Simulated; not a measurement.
Crystal: EuCo2P2.

```xyz
5
Lattice="-1.8908 1.8908 5.4350 1.8908 -1.8908 5.4350 1.8908 1.8908 -5.4350" Properties=species:S:1:pos:R:3 pbc="T T T"
Eu    0.0000    0.0000    0.0000
Co    1.8908    0.0000    2.7175
Co    0.0000    1.8908    2.7175
P     0.0000    0.0000    3.8273
P     0.0000    0.0000    7.0426
```

The cell is a database's computed one.

- Program: an electronic-structure code
- Task: relaxation of cell and atoms
- Functional: PBEsol
- Dispersion: D4
- Potentials or basis: built-in PAW
- Cutoff: 420 eV (not typed: the program's choice for these potentials)
- k mesh: 10 × 10 × 10
- Occupations: fermi-dirac, width 0.05 eV
- Spin: collinear spin, ferromagnetic start
- Starting moments: [7.0, 2.0, 2.0, 0.0, 0.0] μB

At the start: volume 15.54 Å³/atom.

Task: How do energy, volume and symmetry change on relaxing?

Result: It ends after 10 steps and the volume is 13.66 Å³/atom (-12.1 %); space group I4/mmm (No. 139, to 0.05 Å); moment 7.81 μB per cell.

Step by step:
```csv
step,energy change (eV),largest force (eV/Å),volume (Å³)
1,0.0000,0.4380,77.72
2,-0.2123,0.1094,70.80
3,-0.2269,0.1096,69.72
4,-0.2814,0.1799,67.82
5,-0.2880,0.0279,68.38
6,-0.2892,0.0003,68.31
7,-0.2892,0.0007,68.33
8,-0.2859,0.0001,68.33
9,-0.2859,0.0001,68.31
10,-0.2859,0.0001,68.31
```

Final structure:
```
Eu Co P
1.0
    -1.89249    1.89249    4.76800
     1.89249   -1.89249    4.76800
     1.89249    1.89249   -4.76800
Eu Co P
1 2 2
Cartesian
  0.0000 0.0000 0.0000
  1.8925 0.0000 2.3840
  0.0000 1.8925 2.3840
  0.0000 0.0000 3.5236
  0.0000 0.0000 6.0124
```

Caveat: the plane-wave basis is chosen anew once the cell has moved, so the energies of steps on either side of that aren't comparable; without U or exact exchange the f levels are misplaced, which can close gaps and shift moments and volumes; pairwise dispersion overbinds metals, which lowers pressure and volume; the PAW data sets come from PBE, with cores solved anew for the run's functional, which leaves a small shift of forces and pressure.

The PBEsol+D4 cell relaxation behind this (5 atoms in its input) took 3.2 min on 2 threads of Intel Xeon 6975P-C (Granite Rapids), with a peak memory of 1.1 GiB. Command: `dft run input.yaml --threads 2 --pin off --max-ram 5632MiB --backend cpu --events-out ev --progress --plain --runs-dir out`. The host was shared, and the program was a development build.
